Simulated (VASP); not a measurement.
# Pd, surface energy: which settings are enough?

Pd, slab, 11 atoms in the cell. RPBE; PAW potentials Pd (PBE set). VASP 6.6.1.

Wanted: surface energy, atoms not relaxed within 0.02 J/m²; face levels within 0.04 eV.

Crystal: Pd, Fm-3m; Face: (1 0 0); Starting cell: bulk cell relaxed first with the same functional.

Face levels: vacuum level at each face, counted from the Fermi level.

The series start from vacuum (Å): 12; k spacing (1/Å): 0.25; Smearing SIGMA (eV): 0.1; Cutoff ENCUT (eV): 320; SCF threshold EDIFF (eV): 1e-6; PREC: Accurate; ALGO: Normal; atomic planes: 4. Each series keeps the choices made before it, and each single choice may use up half of a tolerance. Times cover all steps of a run.

## Vacuum (Å)

| Vacuum (Å) | Surface energy, atoms not relaxed (J/m²) | Face levels, largest deviation (eV) | Time (s) |
|---|---|---|---|
| 5 | 1.296 | 0.142 | 7.7 |
| 7 | 1.292 | 0.018 | 9.2 |
| 9 | 1.292 | 0.004 | 11 |
| 12 | 1.291 | 0.001 | 13 |
| 15 | 1.290 | 0.001 | 16 |
| 20 (reference) | 1.290 | 0.000 | 18 |

Chosen: 7, the loosest value from which every tighter one stays within half of the tolerance.

## k spacing (1/Å)

| k spacing (1/Å) | Surface energy, atoms not relaxed (J/m²) | Face levels, largest deviation (eV) | Time (s) |
|---|---|---|---|
| 0.6 | 1.186 | 0.061 | 7.8 |
| 0.45 | 1.239 | 0.240 | 8.1 |
| 0.35 | 1.272 | 0.055 | 9.4 |
| 0.25 | 1.292 | 0.088 | 9.2 |
| 0.2 | 1.276 | 0.002 | 13 |
| 0.15 | 1.284 | 0.010 | 17 |
| 0.12 (reference) | 1.278 | 0.000 | 28 |

Chosen: 0.2.

## Smearing SIGMA (eV)

| Smearing SIGMA (eV) | Surface energy, atoms not relaxed (J/m²) | Face levels, largest deviation (eV) | Time (s) |
|---|---|---|---|
| 0.4 | 1.277 | 0.006 | 10 |
| 0.3 | 1.274 | 0.012 | 12 |
| 0.2 | 1.277 | 0.023 | 13 |
| 0.1 | 1.276 | 0.010 | 13 |
| 0.05 (reference) | 1.274 | 0.000 | 12 |

Chosen: 0.1.

These runs use the 12 × 12 × 1 mesh, and narrower widths need denser meshes.

## Cutoff ENCUT (eV)

| Cutoff ENCUT (eV) | Surface energy, atoms not relaxed (J/m²) | Face levels, largest deviation (eV) | Time (s) |
|---|---|---|---|
| 200 | 1.256 | 0.057 | 9.7 |
| 250 | 1.270 | 0.000 | 9.9 |
| 290 | 1.276 | 0.000 | 14 |
| 320 | 1.276 | 0.002 | 13 |
| 380 | 1.276 | 0.001 | 21 |
| 450 (reference) | 1.275 | 0.000 | 24 |

Chosen: 250.

## SCF threshold EDIFF (eV)

| SCF threshold EDIFF (eV) | Surface energy, atoms not relaxed (J/m²) | Face levels, largest deviation (eV) | Time (s) |
|---|---|---|---|
| 0.001 | 1.269 | 0.076 | 7.6 |
| 0.0001 | 1.270 | 0.001 | 10 |
| 1e-5 | 1.270 | 0.001 | 8.9 |
| 1e-6 | 1.270 | 0.000 | 9.9 |
| 1e-7 (reference) | 1.270 | 0.000 | 11 |

Chosen: 0.0001.

## PREC

| PREC | Surface energy, atoms not relaxed (J/m²) | Face levels, largest deviation (eV) | Time (s) |
|---|---|---|---|
| Accurate | 1.270 | 0.000 | 10 |
| Normal | 1.266 | 0.008 | 6.4 |

Chosen: Accurate; Normal would be accurate enough too and is faster here.

## ALGO

| ALGO | Surface energy, atoms not relaxed (J/m²) | Face levels, largest deviation (eV) | Time (s) |
|---|---|---|---|
| Normal | 1.270 | 0.000 | 10 |
| Fast | 1.270 | 0.001 | 8.3 |
| All | 1.270 | 0.001 | 9.9 |

Chosen: Normal; no other choice that stays within half of the tolerance saves 30 % of the time.

## Atomic planes

| Atomic planes | Surface energy, atoms not relaxed (J/m²) | Face levels, largest deviation (eV) | Time (s) |
|---|---|---|---|
| 3 | 1.285 | 0.049 | 8.0 |
| 4 | 1.270 | 0.037 | 10 |
| 6 | 1.264 | 0.014 | 15 |
| 7 | 1.275 | 0.059 | 15 |
| 9 | 1.273 | 0.032 | 29 |
| 11 (reference) | 1.272 | 0.000 | 49 |

Chosen: 11; the next looser run is off by more than half of the tolerance, so convergence isn't shown beyond this value.

## All choices together

| Input | Surface energy, atoms not relaxed (J/m²) | Face levels, largest deviation (eV) | Time (s) |
|---|---|---|---|
| program defaults, thin vacuum, coarse mesh (naive) | 1.234 | 0.209 | 3.3 |
| chosen settings | 1.275 | 0.019 | 70 |
| reference settings throughout | 1.269 | 0.000 | 495 |

The chosen settings stay within the tolerance of the reference run, but the reference itself isn't shown to be converged in: atomic planes.

Values of the reference run: Face levels: 4.902, 4.902 eV.

The joint check then changed vacuum (Å) from 7 to 9, and the input below holds these values.

## The input

INCAR.step1:
```
ALGO = Normal
EDIFF = 1E-4
ENCUT = 250
GGA = RP
ISMEAR = 1
KPAR = 4
LASPH = True
LCHARG = False
LREAL = False
LWAVE = False
NELM = 120
PREC = Accurate
SIGMA = 0.1
```

INCAR.step2, as INCAR.step1 but for:
```
+ DIPOL = 0.5 0.5 0.5
+ IDIPOL = 3
+ LDIPOL = True
+ LVACPOTAV = True
+ LVHAR = True
```

KPOINTS.step1:
```
Automatic mesh
0
Gamma
  12 12 27
  0 0 0
```

KPOINTS.step2:
```
Automatic mesh
0
Gamma
  12 12 1
  0 0 0
```

POSCAR.step1:
```
Pd
1.0
    2.8074610520      0.0000000000      0.0000000000
    0.0000000000      2.8074610520      0.0000000000
    1.4037305260      1.4037305260      1.9851747478
Pd
1
Direct
    0.0000000000      0.0000000000      0.0000000000
```

POSCAR.step2:
```
Pd
1.0
    2.8074610520      0.0000000000      0.0000000000
    0.0000000000      2.8074610520      0.0000000000
    0.0000000000      0.0000000000     28.8517474780
Pd
11
Direct
    0.2500000000      0.2500000000      0.1559697555
    0.7500000000      0.7500000000      0.2247758044
    0.2500000000      0.2500000000      0.2935818533
    0.7500000000      0.7500000000      0.3623879022
    0.2500000000      0.2500000000      0.4311939511
    0.7500000000      0.7500000000      0.5000000000
    0.2500000000      0.2500000000      0.5688060489
    0.7500000000      0.7500000000      0.6376120978
    0.2500000000      0.2500000000      0.7064181467
    0.7500000000      0.7500000000      0.7752241956
    0.2500000000      0.2500000000      0.8440302445
```

Commands (each step's output is kept before the next begins):
```
cat potpaw_PBE.64/Pd/POTCAR > POTCAR
cp INCAR.step1 INCAR
cp KPOINTS.step1 KPOINTS
cp POSCAR.step1 POSCAR
mpirun -np 4 vasp_std > vasp.out
rm WAVECAR CHG
cp INCAR.step2 INCAR
cp KPOINTS.step2 KPOINTS
cp POSCAR.step2 POSCAR
mpirun -np 4 vasp_std > vasp.out
```

Limits: The program found no field-free region, so the vacuum level is rough; the atoms keep their starting positions, so the number serves for convergence, not as the relaxed result.

The chosen input took VASP 6.6.1 70 s on 4 cores (Intel Xeon 6975P-C (Granite Rapids)), a shared host.
